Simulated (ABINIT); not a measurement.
A calculation with ABINIT 10.8.3 (patched build) of HRh (native input, structure from a POSCAR):

Contents of run.abi:

```
# Pseudopotentials
pp_dirpath "./"
pseudos "Rh.GGA_PBE-JTH.xml, H.GGA_PBE-JTH.xml"

# Structure
structure "poscar:POSCAR"
natom 2

# Plane-wave basis
ecut 25.0
pawecutdg 47.0

# k points
kptopt 1
ngkpt 11 11 11
nshiftk 1
shiftk 0.0 0.0 0.0

# Exchange and correlation
ixc 11

# Bands and occupations
nband 13
occopt 3
tsmear 0.00183747

# SCF cycle
nstep 100
tolvrs 1.0e-9

# Output
iomode 3
prtwf 0
prtden 0
prteig 0
prtebands 0
```

POSCAR

```
HRh
1.0
    0.0000000000      2.0124788818      2.0124788818
    2.0124788818      0.0000000000      2.0124788818
    2.0124788818      2.0124788818      0.0000000000
Rh H
1 1
Direct
    0.0000000000      0.0000000000      0.0000000000  Rh
    0.5000000000      0.5000000000      0.5000000000  H
```

Potentials or basis: JTH PAW PBE v2.0.

Run with:

```sh
$ abinit run.abi > log 2>&1
```

The cell comes from a database or a generator and needn't be the stable form of this composition.

**Question.** Write the same calculation in another form: ASE script, structure from a P1 CIF.

**Answer.** As run:

File run.py:

```python
import json, os
import numpy as np
from ase.units import GPa
from ase.calculators.abinit import Abinit, AbinitProfile
from ase.io import read

atoms = read('HRh.cif')

profile = AbinitProfile(command='abinit', pp_paths=[os.path.abspath('pseudos')])
params = dict(
    pps='pawxml', xc='PBE',
    ecut=680.2847,
    pawecutdg=1278.9352,
    kptopt=1,
    ngkpt=[11, 11, 11],
    nshiftk=1,
    shiftk=[0.0, 0.0, 0.0],
    ixc=11,
    nband=13,
    occopt=3,
    tsmear=0.05,
    nstep=100,
    tolvrs=1e-09,
    prtwf=0,
    prtden=0,
)

atoms.calc = Abinit(profile=profile, directory='run', **params)
energy = atoms.get_potential_energy()
forces = atoms.get_forces()
stress = atoms.get_stress()
print(f'energy {energy:.6f} eV')
print('forces (eV/A)')
print(np.round(forces, 5))
print('stress (GPa, Voigt, tension positive)', np.round(stress / GPa, 4))
json.dump(dict(energy=energy, forces=forces.tolist(), stress=stress.tolist(), cell=atoms.cell.tolist(), frac=atoms.get_scaled_positions(wrap=False).tolist()), open('results.json', 'w'))
```

File HRh.cif:

```cif
data_HRh
_cell_length_a 2.84607493
_cell_length_b 2.84607493
_cell_length_c 2.84607493
_cell_angle_alpha 60.00000000
_cell_angle_beta 60.00000000
_cell_angle_gamma 60.00000000
_space_group_name_H-M_alt 'P1'
_space_group_name_Hall 'P 1'
_space_group_IT_number 1
loop_
_space_group_symop_operation_xyz
'x,y,z'
loop_
_atom_site_label
_atom_site_type_symbol
_atom_site_symmetry_multiplicity
_atom_site_Wyckoff_symbol
_atom_site_fract_x
_atom_site_fract_y
_atom_site_fract_z
_atom_site_occupancy
Rh1 Rh 1 a 0.0000000000 0.0000000000 0.0000000000 1
H1 H 1 a 0.5000000000 0.5000000000 0.5000000000 1
```

Potentials or basis: JTH PAW PBE v2.0.

The run is started by

```console
$ python run.py
```

Both were run:

|  | native input, structure from a POSCAR | ASE script, structure from a P1 CIF |
| --- | --- | --- |
| Pressure | 2.2 GPa | 2.2 GPa |
| Band gap on the k mesh | none (metal or under the smearing width) | none (metal or under the smearing width) |
| Valence electrons inside the program's atomic spheres | Rh 14.90; H 0.40 | Rh 14.90; H 0.40 |

Keys that steer only the numerical path or the files written may differ.

Run times: two timed runs behind this (PBE single point; inputs of 2 atoms) took 17 s of wall time each, on one thread of Arm Neoverse V2. The hosts were shared with other jobs, which can slow a run.
